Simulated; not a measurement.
A plane-wave DFT run (scalar-relativistic PAW potentials unless the input names others): input and command.

```yaml
crystal:
  lattice:
    - [3.2700320545, 1.8879538869, 2.7537125775]
    - [-3.2700320545, 1.8879538869, 2.7537125775]
    - [0.0, -3.7759077739, 2.7537125775]
  atoms:
    - { symbol: Tl, position: [-0.0309202991, 0.0025210057, 0.0249914135] }
    - { symbol: I, position: [0.5484990231, 0.5601324121, 0.4365898647] }
    - { symbol: O, position: [1.0220478542, 0.4110646441, 0.5098558665] }
    - { symbol: O, position: [0.4336122628, 0.969389558, 0.4460584683] }
    - { symbol: O, position: [0.364461169, 0.3945923902, 0.920204397] }
basis:
  ecutwfc: 420
kpoints:
  mp_grid: { grid: [6, 6, 6] }
hamiltonian:
  xc: pbe
  dispersion: d3bj
scf:
  occupations: { method: tetrahedron_uncorrected }
output:
  forces: true
  eigenvalues: true
  stress: true
```

```bash
dft run input.yaml --threads 1 --pin off --max-ram 2560MiB --backend cpu --events-out ev --progress --plain --runs-dir out
```

Abridged log:
```
Pseudopotentials: kind: paw
Pseudopotential: Tl, paw, valence charge 13, recommended cutoff 420 eV (normal)
Pseudopotential: I, paw, valence charge 17, recommended cutoff 420 eV (normal)
Pseudopotential: O, paw, valence charge 6, recommended cutoff 420 eV (normal)
Functional definition: PBE
Crystal: 5 atoms, lattice volume = 102.003 Å³
Basis set: ecut = 420 eV, 1983 PW (Γ), exchange–correlation on 64×64×64 points (8 copies of the dense FFT grid, shifted against one another)
Bands: 29, of which v1, the nominal top of the filled ones, is band 24 counted from 1 (23 counted from 0)
Symmetry: 1 space group operations
Space group: P1 (ITA 1), of the structure as read, at distance tolerance 4.7e-5 Å
k-points: 112 of 216 (time reversal used)
Initial density: superposition of atomic densities (neutral atoms: chi_scale 0, normalization atom), corrected by the library's trained network
Initial wavefunctions: pseudopotential atomic-orbital guess
Functional: x = pbe(κ = 0.804, μ = 0.21951497), c = pbe(β = 0.06672455)
SCF iter   1: F=—  HF=-20651.806030 eV  |F-HF|=—  |Δ(HF+E_count)|=         —  Δρ=9.91e-3  dr2=1.30e-1  ethr=1.77e-3  ⟨swp⟩=8.7  Hψ=17229  notcnv=0
SCF iter   2: F=—  HF=-20651.812505 eV  |F-HF|=—  |Δ(HF+E_count)|=   6.48e-3  Δρ=1.47e-2  dr2=2.45e-1  ethr=2.70e-4  ⟨swp⟩=2.3  Hψ=5058  notcnv=0  defer=112
SCF iter   3: F=—  HF=-20651.789746 eV  |F-HF|=—  |Δ(HF+E_count)|=   2.28e-2  Δρ=3.80e-3  dr2=1.25e-2  ethr=2.70e-4  ⟨swp⟩=2.1  Hψ=3809  notcnv=0  defer=112
SCF iter   4: F=—  HF=-20651.788289 eV  |F-HF|=—  |Δ(HF+E_count)|=   1.46e-3  Δρ=3.34e-3  dr2=1.32e-2  ethr=2.60e-5  ⟨swp⟩=3.2  Hψ=5352  notcnv=0  defer=112
SCF iter   5: F=—  HF=-20651.786831 eV  |F-HF|=—  |Δ(HF+E_count)|=   1.46e-3  Δρ=6.88e-4  dr2=5.96e-4  ethr=2.60e-5  ⟨swp⟩=2.1  Hψ=4048  notcnv=0  defer=112
SCF iter   6: F=—  HF=-20651.786815 eV  |F-HF|=—  |Δ(HF+E_count)|=   1.60e-5  Δρ=5.33e-4  dr2=2.91e-4  ethr=1.24e-6  ⟨swp⟩=3.5  Hψ=5763  notcnv=0  defer=112
SCF iter   7: F=—  HF=-20651.786777 eV  |F-HF|=—  |Δ(HF+E_count)|=   3.72e-5  Δρ=1.29e-4  dr2=2.27e-5  ethr=6.07e-7  ⟨swp⟩=2.6  Hψ=4370  notcnv=0  defer=112
SCF iter   8: F=—  HF=-20651.786790 eV  |F-HF|=—  |Δ(HF+E_count)|=   1.25e-5  Δρ=4.82e-5  dr2=2.00e-6  ethr=4.72e-8  ⟨swp⟩=3.1  Hψ=4956  notcnv=0  defer=112
SCF iter   9: F=—  HF=-20651.786792 eV  |F-HF|=—  |Δ(HF+E_count)|=   1.96e-6  Δρ=1.20e-5  dr2=1.45e-7  ethr=4.17e-9  ⟨swp⟩=3.2  Hψ=5547  notcnv=0  defer=112
SCF iter  10: F=-20651.786792 eV  HF=-20651.786792 eV  |F-HF|=1.53e-8  |Δ(HF+E_count)|=   2.50e-7  Δρ=2.74e-6  dr2=1.24e-8  ethr=2.08e-10  ⟨swp⟩=7.1  Hψ=12769  notcnv=0
WARN: dispersion: an atom stands within reach of a switch of its C6 between two reference coordination numbers of its element: through that C6 alone, e_disp changes by 0.025 eV or more while the distances to its neighbours run over a stretch of 0.05 Å that contains this geometry (sites counted from 0 in the run's list of atoms or, in a supercell that it derives, in that cell's: here a list of 5) — site 0 (Tl): coordination number 2.160 (about 1.84 to 2.48 with every neighbour 0.05 Å farther or nearer), switch near 2.436 between the references 1.930 (weight 0.90) and 2.942 (weight 0.10), e_disp ...
SCF 1 converged in 10 iterations: F = -20651.786792 eV  dr2 = 1.24e-8
SCF converged after 10 iterations
Free energy (F): -20651.786792 eV
Harris-Foulkes:  -20651.786792 eV  (|F-HF|=1.53e-8)
Internal energy: -20651.786792 eV  (E = F + TS)
E sigma→0 (E₀):  -20651.786792 eV
Fermi energy:    5.334033 eV
  E_disp       = -0.937428  (pairwise vdW)
--- Forces (eV/Å), atoms counted from 1 ---
  atom   1  Tl     0.06677301     0.77730476     0.31245811
  atom   2  I     -0.64761886    -1.59794854     0.12258683
  atom   3  O     -1.98070733     0.28629135    -0.79838209
  atom   4  O      2.38859442    -0.51539464    -0.88029239
  atom   5  O      0.17301058     1.04979511     1.24360368
--- Stress (GPa, compression-positive) ---
      -14.241957      -0.241063      -1.162766
       -0.241064      -9.714601      -0.731669
       -1.162766      -0.731669      -8.860198
  P = ⅓ Tr σ = -10.9389 GPa (-109.389 kbar)
```

Apart from outputs and empty bands, the input differs from a reference run on usual settings in scf.occupations.width: 0.05 → not typed; scf.occupations.method: "gaussian" → "tetrahedron_uncorrected". The reference, at the same geometry (not necessarily relaxed), gave pressure -10.94 GPa, largest force 2.597 eV/Å, gap on the mesh 0.14 eV. This run converged in 10 SCF iterations (reference: 10) with an energy at zero smearing within 0.01 meV/atom of the reference's, pressure -10.94 GPa, largest force 2.597 eV/Å, gap on the mesh 0.14 eV.

The run took 17 s on 1 thread of Intel(R) Xeon(R) 6975P-C (Granite Rapids), with other jobs on the host, peak memory 0.64 GiB.